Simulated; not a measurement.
This script for a convergence test of the plane-wave cutoff of Si, space group P6/mmm with the Python package of the program (0.2.0) holds a mistake.

`si_ecut.py`
```python
"""Convergence of Si with the plane-wave cutoff."""

import dft as az
import pandas as pd

si = (
    az.Lattice.of([2.527, 0.0, 0.0], [-1.2635, 2.188446, 0.0], [0.0, 0.0, 2.373])
    .atom("Si", [0.0, 0.0, 0.0])
)

calc = si.calculation()
calc = calc.kpoints(15, 15, 14)
calc = calc.occupations("fermi_dirac")
calc = calc.functional("PBE")
calc = calc.stress()

rows = []
for value in [250, 300, 350, 400, 450, 500]:
    rep = calc.basis(value).run(threads=1, pin="off").report
    rows.append((value, rep["free_energy_ev"] / len(rep["lattice"]["sites"]), rep.n_iterations, sum(rep["stress_gpa"][i][i] for i in range(3)) / 3, rep["n_pw"]))

table = pd.DataFrame(rows, columns=["cutoff (eV)", "F/atom (eV)", "iterations", "P (GPa)", "plane waves"])
print(table.round(5).to_string(index=False))

# differences from the last row
for row in rows[:-1]:
    shift = 1000 * (row[1] - rows[-1][1])
    print(f"{row[0]}: {shift:+.2f} meV/atom" + ("  (within 5 meV)" if abs(shift) < 5 else ""))
```

```console
$ python si_ecut.py
DeckWarning: basis.ecutwfc = 250 eV is below the records' recommended 420 eV, and the density's cutoff is lower with it unless basis.ecutrho_ratio is high enough to keep the records' density cutoff: compare with a run at a higher cutoff
Traceback (most recent call last):
  File "si_ecut.py", line 20, in <module>
    rows.append((value, rep["free_energy_ev"] / len(rep["lattice"]["sites"]), rep.n_iterations, sum(rep["stress_gpa"][i][i] for i in range(3)) / 3, rep["n_pw"]))
                                                                              ^^^^^^^^^^^^^^^^
AttributeError: 'dict' object has no attribute 'n_iterations'
```
(Warnings from the package without file and line.)

Find the fault and give the corrected script.

The fault: the report is a dict and is read by key. The correction:

```diff
--- before
+++ after
@@ -19,3 +19,3 @@
     rep = calc.basis(value).run(threads=1, pin="off").report
-    rows.append((value, rep["free_energy_ev"] / len(rep["lattice"]["sites"]), rep.n_iterations, sum(rep["stress_gpa"][i][i] for i in range(3)) / 3, rep["n_pw"]))
+    rows.append((value, rep["free_energy_ev"] / len(rep["lattice"]["sites"]), rep["n_iterations"], sum(rep["stress_gpa"][i][i] for i in range(3)) / 3, rep["n_pw"]))
```

After the fix:

```console
$ python si_ecut.py
DeckWarning: basis.ecutwfc = 250 eV is below the records' recommended 420 eV, and the density's cutoff is lower with it unless basis.ecutrho_ratio is high enough to keep the records' density cutoff: compare with a run at a higher cutoff
DeckWarning: basis.ecutwfc = 300 eV is below the records' recommended 420 eV, and the density's cutoff is lower with it unless basis.ecutrho_ratio is high enough to keep the records' density cutoff: compare with a run at a higher cutoff
DeckWarning: basis.ecutwfc = 350 eV is below the records' recommended 420 eV, and the density's cutoff is lower with it unless basis.ecutrho_ratio is high enough to keep the records' density cutoff: compare with a run at a higher cutoff
DeckWarning: basis.ecutwfc = 400 eV is below the records' recommended 420 eV, and the density's cutoff is lower with it unless basis.ecutrho_ratio is high enough to keep the records' density cutoff: compare with a run at a higher cutoff
 cutoff (eV)  F/atom (eV)  iterations  P (GPa)  plane waves
         250   -635.34030           6 21.16662          133
         300   -635.38092           6 21.04556          151
         350   -635.39683           6 20.85999          199
         400   -635.40069           6 20.81537          229
         450   -635.40112           6 20.80912          279
         500   -635.40111           6 20.81048          327
250: +60.81 meV/atom
300: +20.18 meV/atom
350: +4.27 meV/atom  (within 5 meV)
400: +0.42 meV/atom  (within 5 meV)
450: -0.01 meV/atom  (within 5 meV)
```
(Warnings from the package without file and line.)

Pressure is positive in compression. This isn't the structure that Si takes at ambient conditions. Shifts are counted from the last row, which is itself no proven limit. Wall time of the script: 10 s on 1 thread of AMD EPYC 7R43 64-Core Processor (Zen 3), with other jobs on the host, peak memory 0.41 GiB.
